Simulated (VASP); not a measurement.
# Spin susceptibility from a Zeeman field for 10 systems

PBE, Zeeman field on the spins, VASP 6.6.1. BEXT (eV): 0.005; ENCUT (eV): 600. Cutoff, mesh and other numerical settings are chosen for each system.

| System | Space group | k mesh | Spin response (muB per atom per eV) | Stoner enhancement | Spin susceptibility (1e-6 emu per mole of atoms) |
|---|---|---|---|---|---|
| Mg | P6_3/mmc | 29 × 29 × 16 | 0.56 | 1.37 | 18 |
| V | P6_3/mmc | 35 × 35 × 17 | 5.18 | 2.94 | 168 |
| V | Im-3m | 40 × 40 × 40 | 7.08 | 3.78 | 229 |
| Sr | Fm-3m | 14 × 14 × 14 | 2.43 | 2.30 | 79 |
| Mo | Im-3m | 38 × 38 × 38 | 0.74 | 1.23 | 24 |
| Ag | Fm-3m | 36 × 36 × 36 | 0.30 | 1.13 | 10 |
| In | I4/mmm | 18 × 18 × 22 | 0.66 | 1.29 | 21 |
| InPd | Pm-3m | 26 × 26 × 26 | 0.42 | 1.15 | 13 |
| Os | P6_3/mmc | 34 × 34 × 19 | ? | ? | ? |
| Pt | Fm-3m | 37 × 37 × 37 | 10.56 | 5.05 | 342 |

What does the same calculation give for Os?

## Answer

Spin response (muB per atom per eV): 0.75; Stoner enhancement: 1.25; Spin susceptibility (1e-6 emu per mole of atoms): 24.

Limits: Spin-orbit coupling is left out, which matters most with heavy elements.

## Input for V (Im-3m)

INCAR.step1:
```
ALGO = Normal ; EDIFF = 1E-8
ENCUT = 600 ; GGA = PE
ISMEAR = -5 ; ISPIN = 2
LASPH = T ; LCHARG = T
LMAXMIX = 4 ; LORBIT = 11
LREAL = F ; LWAVE = F
MAGMOM = 1*0 ; NBANDS = 14
NELM = 200 ; PREC = Accurate
SIGMA = 0.1
```

INCAR.step2, as INCAR.step1 but for:
```
- LCHARG = T
+ BEXT = -0.005
+ ICHARG = 11
+ LCHARG = F
```

INCAR.step3, as INCAR.step2 but for:
```
- BEXT = -0.005
+ BEXT = 0.005
```

INCAR.step4, as INCAR.step3 but for:
```
- BEXT = 0.005
- ICHARG = 11
+ BEXT = -0.005
+ ICHARG = 1
```

INCAR.step5, as INCAR.step4 but for:
```
- BEXT = -0.005
+ BEXT = 0.005
```

KPOINTS:
```
Automatic mesh
0
Gamma
  40 40 40
  0 0 0
```

POSCAR:
```
V
1.0
   -1.5143500000      1.5143500000      1.5143500000
    1.5143500000     -1.5143500000      1.5143500000
    1.5143500000      1.5143500000     -1.5143500000
V
1
Direct
    0.0000000000      0.0000000000      0.0000000000
```

Commands (each step's output is kept before the next begins):
```
cat potpaw_PBE.64/V_sv/POTCAR > POTCAR
cp INCAR.step1 INCAR
mpirun -np 4 vasp_std > vasp.out
cp INCAR.step2 INCAR
mpirun -np 4 vasp_std > vasp.out
cp INCAR.step3 INCAR
mpirun -np 4 vasp_std > vasp.out
cp INCAR.step4 INCAR
mpirun -np 4 vasp_std > vasp.out
cp INCAR.step5 INCAR
mpirun -np 4 vasp_std > vasp.out
```

Time and hardware: 10 timed runs behind this needed 3.2 to 28 min of wall time each (median 18 min), on 4 MPI ranks of various Intel Xeon processors. The hosts were shared with other jobs, which can slow a run.
